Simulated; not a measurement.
Runs of the program on LaP. The structure is cubic, space group Fm-3m (No. 225). Conventional cell: a = 6.025 Å, b = 6.025 Å, c = 6.025 Å, α = 90.00°, β = 90.00°, γ = 90.00°. La (site symmetry m-3m) has 6 P at 3.01 Å as nearest neighbours. P (site symmetry m-3m) is surrounded by 6 La at 3.01 Å.

```tsv
task	level	U	cell	k mesh	smearing	atoms under strain	hubbard projectors	double counting	q mesh	points for each segment of the path	gap on the mesh (eV)	pressure (GPa)
single point	LDA	-	as given	8 × 8 × 8	gaussian 0.1 eV	-	-	-	-	-	none	(a)
single point	RPBE	-	as given	8 × 8 × 8	gaussian 0.05 eV	-	-	-	-	-	none	(b)
elastic constants	PBE	-	as given	6 × 6 × 6	fermi-dirac 0.05 eV	relaxed	-	-	-	-	none	1.1
relaxation of cell and atoms	LDA+U	La f U = 8 eV	relaxed	8 × 8 × 8	gaussian 0.01 eV	-	ortho-atomic (the default)	fll (the default)	-	-	-	0.0
single point	RPBE+D4	-	as given	8 × 8 × 8	gaussian 0.05 eV	-	-	-	-	-	none	-0.7
elastic constants	PBEsol	-	as given	6 × 6 × 6	fermi-dirac 0.05 eV	relaxed	-	-	-	-	none	-1.6
phonons	PBEsol	-	as given	6 × 6 × 6	fermi-dirac 0.05 eV	-	-	-	2 × 2 × 2	8	none	-
```

Alike in all rows: potentials or basis built-in PAW; no spin polarisation; cutoff (eV) 420.

**Question.** Estimate the missing entries.

**Answer.** (a) -3.2; (b) 2.8.

Caveats: the PAW data sets come from PBE, with cores solved anew for the run's functional, which leaves a small shift of forces and pressure (some runs); elastic constants of metals need much finer meshes, so these are rough (some runs); the magnetic or orbital state may not be the lowest (some runs); the plane-wave basis is chosen anew once the cell has moved, so the energies of steps on either side of that aren't comparable (some runs); the U is typed as a test and isn't derived for this compound (some runs); pairwise dispersion overbinds metals, which lowers pressure and volume (some runs).

A k mesh can miss the band edges, and the runs leave out spin-orbit coupling on La.

A gap of «none» marks a metal or a gap under the smearing width.

Wall time of the runs: RPBE single point (2 atoms), 1.8 s on one thread; PBEsol elastic-constant run (2 atoms), 1.9 s on 2 threads; PBE elastic-constant run (2 atoms), 1.9 s on 2 threads; LDA single point (2 atoms), 2 s on one thread; RPBE+D4 single point (2 atoms), 2.1 s on one thread; LDA+U cell relaxation (2 atoms), 2.1 s on 2 threads; PBEsol phonon run, 6 s on 2 threads. They ran on AMD EPYC 9R45 (Zen 5) or Intel Xeon at 2.3 GHz. The times give a sense of scale, and aren't a controlled comparison. The hosts were shared, and the program was a development build.
